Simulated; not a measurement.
## Kick test of a cell of BaRuO₃

It was relaxed at this level from a Materials Project cell.

Theory: DFT PBE, scalar-relativistic, plane waves, PAW. Plane waves to 420 eV, a k mesh through Γ of 10×10×10 on the computed 5-atom cell and Gaussian smearing (0.10 eV); collinear spin from starting moments 0.0 0.4 0.0 0.0 0.0 μB.

The cell below (5 atoms, space group Pm-3m (No. 221)) is relaxed within its symmetry.

```
CELL_PARAMETERS angstrom
4.03771 0.00000 0.00000
0.00000 4.03771 0.00000
0.00000 0.00000 4.03771
ATOMIC_POSITIONS crystal
Ba 0.00000 0.00000 0.00000
Ru 0.50000 0.50000 0.50000
O 0.50000 0.50000 0.00000
O 0.50000 0.00000 0.50000
O 0.00000 0.50000 0.50000
```

For the test a repeat of it with 10 atoms (edges 4.04, 4.04, 8.08 Å) was strained at random (σ = 1.5 % a component), the atoms were moved at random (σ = 0.05 Å), and all was relaxed again on a coarse 6×6×4 mesh (in the run’s order of axes) with 0.20 eV smearing, with no symmetry imposed.

Another magnetic order may lie lower.

Problem. Is the structure stable against such a distortion?

Solution. It returns, within 1 meV/atom of the unmoved cell on that mesh and with the same symmetry when read at 0.1 Å. So it is stable against the distortions that fit this cell and that this random move excites. Modes that don't fit the cell aren't tested.

Wall times, where recorded: PBE single point (10 atoms), 25 s; PBE cell relaxation (2 runs, 5 to 10 atoms), 50 s to 8.5 min each. They ran on one thread of Intel Xeon 6975P-C (Granite Rapids). Launch command: `dft run input.yaml --threads 1 --pin off --max-ram 2560MiB --backend cpu --events-out ev --progress --plain --runs-dir out`. This isn't a like-for-like benchmark. The hosts were shared with other jobs. The program was a development build.
